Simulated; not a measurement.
## Sr2NCl (R-3m), comparing deformations

All numbers below come from DFT r2SCAN, scalar-relativistic, plane waves, PAW. The runs took a 500 eV cutoff, a Γ-centred 12×12×12 mesh and Gaussian smearing (0.05 eV). No spin polarisation. Energies are free energies at this smearing, counted from the undisturbed cell; pressure is positive in compression.

The undisturbed cell (as given, not relaxed at this level; it stands at 0.4 GPa, and it needn't be the usual structure):

```
Sr N Cl
1.0
     1.94430    1.12254    6.96590
    -1.94430    1.12254    6.96590
     0.00000   -2.24508    6.96590
Sr N Cl
2 1 1
Cartesian
  0.0000 0.0000 4.8232
  0.0000 0.0000 16.0745
  0.0000 0.0000 10.4489
  0.0000 0.0000 0.0000
```

The cell is strained by ε times a Voigt pattern (xx, yy, zz, yz, xz, xy; engineering shear) with fractional coordinates fixed. τ = (1/V0) dE/dε comes from the stress tensor. Of each scan, only the three points used here are listed.

| pattern | ε | τ (GPa) |
| --- | --- | --- |
| (0, 0, 1, 0, 0, 0) | -0.0050 | -1.29 |
| (0, 0, 1, 0, 0, 0) | 0.0000 | -0.73 |
| (0, 0, 1, 0, 0, 0) | 0.0050 | -0.18 |
| (1, -1, 0, 0, 0, 0) | -0.0100 | -1.52 |
| (1, -1, 0, 0, 0, 0) | 0.0000 | 0.00 |
| (1, -1, 0, 0, 0, 0) | 0.0050 | 0.75 |

Q: Which constants do the scans give, and which deformation costs least for the same size of strain tensor?

A: The slope dτ/dε at zero (parabola through three points) is pᵀCp: (0, 0, 1, 0, 0, 0) gives C33 = 112 GPa; (1, -1, 0, 0, 0, 0) gives C11 + C22 − 2 C12 = 150 GPa. The size of the strain tensor, ε:ε, is ε² times 1.0, 2.0. Per unit of it the stiffnesses are 112, 75 GPa, so (1, -1, 0, 0, 0, 0) is the softest of these: at ε:ε = (1 %)² the quadratic term costs 0.53 meV/atom against 0.79 for the stiffest. These are clamped-ion values.

Forces appear on the atoms along this scan, and letting them relax would lower the energy and soften the response.

Run times: 15 of the runs behind this (r2SCAN single point; inputs of 4 atoms) took 46 s to 2 min of wall time each (median 49 s), on one thread of Arm Neoverse V1. Launch command: `dft run input.yaml --threads 1 --pin off --max-ram 2560MiB --backend cpu --events-out ev --progress --plain --runs-dir out`. The hosts were shared, so the times are rough. The program was a development build.
